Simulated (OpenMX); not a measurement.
# KCl (Sylvite) (Fm-3m) in OpenMX: relaxation of cell and atoms with PBE+D3(BJ)

Aim: the relaxation of cell and atoms of KCl (Sylvite) with PBE+D3(BJ).

All numbers are computed with OpenMX 3.8.5; they aren't measurements. Logs are shortened: lines on timing, memory, paths and dates and some standing lists are left out, and cuts for length are marked.

### 1 Starting point

Symmetry: Fm-3m, No. 225, cubic system. Conventional cell: a = 6.293 Å, b = 6.293 Å, c = 6.293 Å, α = 90.00°, β = 90.00°, γ = 90.00°. K (site symmetry m-3m) is surrounded by 6 Cl at 3.15 Å. Cl (site symmetry m-3m) is surrounded by 6 K at 3.15 Å.

### 2 Relaxation of cell and atoms, PBE+D3(BJ)

The input, run.py:

```python
from ase.io import read
from ase.calculators.openmx import OpenMX
from ase.calculators.mixing import SumCalculator
from dftd3.ase import DFTD3
from ase.optimize import BFGS
from ase.filters import FrechetCellFilter

atoms = read('KCl.cif')

def calculator():
    omx = OpenMX(
        label='KCl',
        command='openmx',
        nohup=True,
        xc='GGA-PBE',
        kpts=(5, 5, 5),
        system_currentdirectory='./',
        data_path='./DFT_DATA13',
        level_of_fileout=0,
        definition_of_atomic_species=[['K', 'K10.0-s3p2d1', 'K_PBE13'], ['Cl', 'Cl7.0-s2p2d1f1', 'Cl_PBE13']],
        atoms_speciesandcoordinates_unit='Ang',
        atoms_speciesandcoordinates=[['1', 'K', '0', '0', '0', 4.5, 4.5], ['2', 'Cl', '0', '0', '0', 3.5, 3.5]],
        scf_spinpolarization='off',
        scf_electronictemperature=580.226,
        scf_energycutoff=300.0,
        scf_maxiter=100,
        scf_eigenvaluesolver='band',
        scf_mixing_type='rmm-diisk',
        scf_init_mixing_weight=0.05,
        scf_min_mixing_weight=0.001,
        scf_max_mixing_weight=0.3,
        scf_mixing_history=25,
        scf_mixing_startpulay=8,
        scf_criterion=1e-08,
    )
    return SumCalculator([omx, DFTD3(method='pbe', damping='d3bj')])

atoms.calc = calculator()
opt = BFGS(FrechetCellFilter(atoms), trajectory='opt.traj')
done = opt.run(fmax=0.02, steps=16)
print('converged', done)
print('cell', atoms.cell.cellpar().round(5))
print('stress_eV_A3', atoms.get_stress().round(8).tolist())
print('forces_eV_A', atoms.get_forces().round(6).tolist())
print('energy_eV', round(atoms.get_potential_energy(), 6))
print('dispersion_eV', round(atoms.calc.mixer.calcs[1].get_potential_energy(atoms), 6))
```

The input, KCl.cif:

```cif
data_KCl
_cell_length_a 4.44978055
_cell_length_b 4.44978055
_cell_length_c 4.44978055
_cell_angle_alpha 60.00000000
_cell_angle_beta 60.00000000
_cell_angle_gamma 60.00000000
_space_group_name_H-M_alt 'P1'
_space_group_name_Hall 'P 1'
_space_group_IT_number 1
loop_
_space_group_symop_operation_xyz
'x,y,z'
loop_
_atom_site_label
_atom_site_type_symbol
_atom_site_symmetry_multiplicity
_atom_site_Wyckoff_symbol
_atom_site_fract_x
_atom_site_fract_y
_atom_site_fract_z
_atom_site_occupancy
K1 K 1 a 0.0000000000 0.0000000000 0.0000000000 1
Cl1 Cl 1 a 0.5000000000 0.5000000000 0.5000000000 1
```

Potentials or basis: OpenMX 2013 PBE set, K10.0-s3p2d1, Cl7.0-s2p2d1f1, grid cutoff 300 Ry.

The run is started by

```sh
$ python run.py > run.log
```

What it wrote:

```text
Required cutoff energy (Ryd) for 3D-grids = 300.0000
      Used cutoff energy (Ryd) for 3D-grids = 272.5094, 272.2342, 272.7757
  Num. of grids of a-, b-, and c-axes = 36, 36, 36

  Num.Grid1.    36
  Num.Grid2.    36
  Num.Grid3.    36

  Cell_Volume =    417.758072779853 (Bohr^3)
  GridVol     =      0.008954005332 (Bohr^3)
  Cell vectors (bohr) of the grid cell (gtv)
    gtv_a =  0.233078169186,  0.000003958554,  0.000002637673
    gtv_b =  0.116542512797,  0.201963549815, -0.000024967157
    gtv_c =  0.116542380979,  0.067297720089,  0.190208545484
    |gtv_a| =  0.233078169235
    |gtv_b| =  0.233176828536
    |gtv_c| =  0.233003005278

***********************************************************

***********************************************************
                  SCF history at MD= 1
***********************************************************

   SCF=   1  NormRD=  1.000000000000  Uele= -10.434514048710
   SCF=   2  NormRD=  0.389976414066  Uele= -10.412314736701
   SCF=   3  NormRD=  0.349878008713  Uele= -10.390643611258
   SCF=   4  NormRD=  0.182198379577  Uele= -10.292955118617
   SCF=   5  NormRD=  0.118344325448  Uele= -10.247841450317
   SCF=   6  NormRD=  0.086307686015  Uele= -10.225783012349
   SCF=   7  NormRD=  0.064236644496  Uele= -10.213992451351
   SCF=   8  NormRD=  0.047543327589  Uele= -10.207034161986
   SCF=   9  NormRD=  0.004187554239  Uele= -10.193021358650
   SCF=  10  NormRD=  0.000272260029  Uele= -10.191429620974
   SCF=  11  NormRD=  0.000039845531  Uele= -10.191282787987
   SCF=  12  NormRD=  0.000000617810  Uele= -10.191299880173
   SCF=  13  NormRD=  0.000000052171  Uele= -10.191299736946
   SCF=  14  NormRD=  0.000000008014  Uele= -10.191299709227
   SCF=  15  NormRD=  0.000000000801  Uele= -10.191299704609

***********************************************************
        Total energy (Hartree) at MD = 1
***********************************************************

  Uele.        -10.191299704609

  Ukin.         15.790581700067
  UH0.        -535.314227633953
  UH1.           0.011266603216
  Una.         -23.166892895604
  Unl.           6.632483801107
  Uxc0.         -4.179119230870
  Uxc1.         -4.179119230870
  Ucore.       500.180115182968
  Uhub.          0.000000000000
  Ucs.           0.000000000000
[... 94 lines left out ...]
   13    0.04569544003028   0.04569544003028
   14    0.04570858780322   0.04570858780322
   [... 20 higher levels ...]

***********************************************************
                   Mulliken populations
***********************************************************

  Total spin moment (muB)   0.000000000

                    Up spin      Down spin     Sum           Diff
      1    K      4.249311470  4.249311470   8.498622940   0.000000000
      2   Cl      3.750688530  3.750688530   7.501377060   0.000000000

 Sum of MulP: up   =     8.00000 down          =     8.00000
              total=    16.00000 ideal(neutral)=    16.00000

  Decomposed Mulliken populations

    1    K          Up spin      Down spin     Sum           Diff
            multiple
  s           0    1.001792474  1.001792474   2.003584947   0.000000000
   sum over m      1.001792474  1.001792474   2.003584947   0.000000000
  s           1    0.084479867  0.084479867   0.168959735   0.000000000
   sum over m      0.084479867  0.084479867   0.168959735   0.000000000
  s           2    0.002447340  0.002447340   0.004894680   0.000000000
   sum over m      0.002447340  0.002447340   0.004894680   0.000000000
   sum over m+mul  1.088719681  1.088719681   2.177439362   0.000000000
  px          0    0.999862753  0.999862753   1.999725505   0.000000000
  py          0    0.999826252  0.999826252   1.999652504   0.000000000
  pz          0    0.999824897  0.999824897   1.999649794   0.000000000
   sum over m      2.999513901  2.999513901   5.999027802   0.000000000
  px          1    0.024634106  0.024634106   0.049268212   0.000000000
  py          1    0.024602129  0.024602129   0.049204258   0.000000000
  pz          1    0.024500644  0.024500644   0.049001287   0.000000000
   sum over m      0.073736879  0.073736879   0.147473758   0.000000000
   sum over m+mul  3.073250780  3.073250780   6.146501560   0.000000000
  d3z^2-r^2   0    0.009776991  0.009776991   0.019553981   0.000000000
  dx^2-y^2    0    0.016186329  0.016186329   0.032372658   0.000000000
  dxy         0    0.016216633  0.016216633   0.032433265   0.000000000
  dxz         0    0.022582494  0.022582494   0.045164988   0.000000000
  dyz         0    0.022578563  0.022578563   0.045157125   0.000000000
   sum over m      0.087341009  0.087341009   0.174682018   0.000000000
   sum over m+mul  0.087341009  0.087341009   0.174682018   0.000000000

    2   Cl          Up spin      Down spin     Sum           Diff
            multiple
  s           0    0.969618778  0.969618778   1.939237556   0.000000000
   sum over m      0.969618778  0.969618778   1.939237556   0.000000000
  s           1   -0.000226589 -0.000226589  -0.000453178   0.000000000
   sum over m     -0.000226589 -0.000226589  -0.000453178   0.000000000
   sum over m+mul  0.969392189  0.969392189   1.938784378   0.000000000
  px          0    0.924615937  0.924615937   1.849231874   0.000000000
  py          0    0.924534907  0.924534907   1.849069814   0.000000000
  pz          0    0.924572279  0.924572279   1.849144558   0.000000000
   sum over m      2.773723123  2.773723123   5.547446247   0.000000000
  px          1    0.001019098  0.001019098   0.002038196   0.000000000
  py          1    0.001034080  0.001034080   0.002068160   0.000000000
  pz          1    0.001033916  0.001033916   0.002067832   0.000000000
   sum over m      0.003087094  0.003087094   0.006174188   0.000000000
   sum over m+mul  2.776810217  2.776810217   5.553620435   0.000000000
  d3z^2-r^2   0    0.000383850  0.000383850   0.000767700   0.000000000
  dx^2-y^2    0    0.000725800  0.000725800   0.001451600   0.000000000
  dxy         0    0.000726178  0.000726178   0.001452357   0.000000000
  dxz         0    0.001068620  0.001068620   0.002137240   0.000000000
  dyz         0    0.001068504  0.001068504   0.002137008   0.000000000
   sum over m      0.003972952  0.003972952   0.007945904   0.000000000
   sum over m+mul  0.003972952  0.003972952   0.007945904   0.000000000
  f5z^2-3r^2  0    0.000061376  0.000061376   0.000122753   0.000000000
  f5xz^2-xr^2 0    0.000048449  0.000048449   0.000096897   0.000000000
  f5yz^2-yr^2 0    0.000048374  0.000048374   0.000096747   0.000000000
  fzx^2-zy^2  0    0.000123743  0.000123743   0.000247486   0.000000000
  fxyz        0    0.000124016  0.000124016   0.000248032   0.000000000
  fx^3-3*xy^2 0    0.000029664  0.000029664   0.000059329   0.000000000
  f3yx^2-y^3  0    0.000077550  0.000077550   0.000155100   0.000000000
   sum over m      0.000513171  0.000513171   0.001026343   0.000000000
   sum over m+mul  0.000513171  0.000513171   0.001026343   0.000000000

***********************************************************
       xyz-coordinates (Ang) and forces (Hartree/Bohr)
***********************************************************

<coordinates.forces
  2
    1     K    -0.00000  -0.00000   0.00000   0.000000001066 -0.000000000790  0.000000000150
    2    Cl     4.44029   2.56480   1.81156   0.000000000519  0.000000000428  0.000000000242
coordinates.forces>

***********************************************************
       Fractional coordinates of the final structure
***********************************************************

     1      K     0.99999999953911   0.99999999970492   0.00000000017374
     2     Cl     0.50000000000634   0.49999999991349   0.50000000013484
```

KCl.dat:

```text
System.CurrentDirectory        ./
System.Name        KCl
DATA.PATH        ./DFT_DATA13
level.of.fileout        0
Species.Number        2
<Definition.of.Atomic.Species
    K  K10.0-s3p2d1  K_PBE13
    Cl  Cl7.0-s2p2d1f1  Cl_PBE13
Definition.of.Atomic.Species>

Atoms.Number        2
Atoms.SpeciesAndCoordinates.Unit        Ang
<Atoms.SpeciesAndCoordinates
    1  K  -2.3158662187377516e-09  -9.126045456120738e-10  6.296715381338573e-10  4.5  4.5
    2  Cl  4.440291970527887  2.5648025910728105  1.8115599349439944  3.5  3.5
Atoms.SpeciesAndCoordinates>

Atoms.UnitVectors.Unit        Ang
<Atoms.UnitVectors
    4.440227917392721  7.541195577350854e-05  5.0248676914913165e-05
    2.2201792672913903  3.847482564812268  -0.00047563384688624916
    2.2201767561007175  1.2820472056975363  3.6235452540806596
Atoms.UnitVectors>

scf.Kgrid        5 5 5
scf.maxIter        100
scf.Mixing.History        25
scf.Mixing.StartPulay        8
scf.ElectronicTemperature        580.226
scf.energycutoff        300
scf.Init.Mixing.Weight        0.05
scf.Min.Mixing.Weight        0.001
scf.Max.Mixing.Weight        0.3
scf.criterion        1e-08
scf.XcType        GGA-PBE
scf.EigenvalueSolver        band
scf.Mixing.Type        rmm-diisk
scf.stress.tensor        On
```

run.log:

```text
Step     Time          Energy          fmax
BFGS:    0    -1203.811068        0.028393
BFGS:    1    -1203.811091        0.026475
BFGS:    2    -1203.811243        0.004651
converged True
cell [ 4.44023  4.44211  4.4388  59.99558 59.98746 60.01205]
stress_eV_A3 [-1.766e-05, -0.00014556, 0.00010861, 3.724e-05, -3e-08, -1.88e-06]
forces_eV_A [[0.0, -0.0, 0.0], [0.0, 0.0, 0.0]]
energy_eV -1203.811243
dispersion_eV -0.390099
```

Wall time 3 min (1 thread of Arm Neoverse V1, shared host); peak memory 0.77 GiB.

What came out:

* Free energy: -1203.8112 eV
* Relaxed volume: 30.95 Å³/atom
* Relaxed cell: a = 4.440 Å, b = 4.442 Å, c = 4.439 Å, α = 60.00°, β = 59.99°, γ = 60.01°
* Space group after relaxing (to 0.05 Å): Fm-3m (No. 225)
* Energy gained by relaxing: 0.1 meV/atom
* Ionic steps: 3
* Pressure after relaxing: 0.0 GPa
* Band gap on the k mesh: 5.48 eV, direct
* Mulliken charges: K +0.50; Cl -0.50 e
* Dispersion energy per atom: -0.195 eV

Step by step:
| step | energy change (eV) | largest force (eV/Å) | pressure (GPa) | volume (Å³) |
| --- | --- | --- | --- | --- |
| 1 | 0.0000 | 0.0000 | -0.12 | 62.30 |
| 2 | 0.0000 | 0.0000 | -0.11 | 62.27 |
| 3 | -0.0002 | 0.0000 | 0.00 | 61.91 |

Final structure:
```yaml
crystal:
  lattice:
    - [4.44023, 0.00008, 0.00005]
    - [2.22018, 3.84748, -0.00048]
    - [2.22018, 1.28205, 3.62355]
  atoms:
    - { symbol: K, position: [0.00000, 0.00000, 0.00000] }
    - { symbol: Cl, position: [0.50000, 0.50000, 0.50000] }
```

Caveat: Mulliken charges move with the basis; volumes in these bases differ from converged ones by about 1 %, for some elements by several; the basis of atomic orbitals isn't converged, which shifts pressures, moduli and gaps.
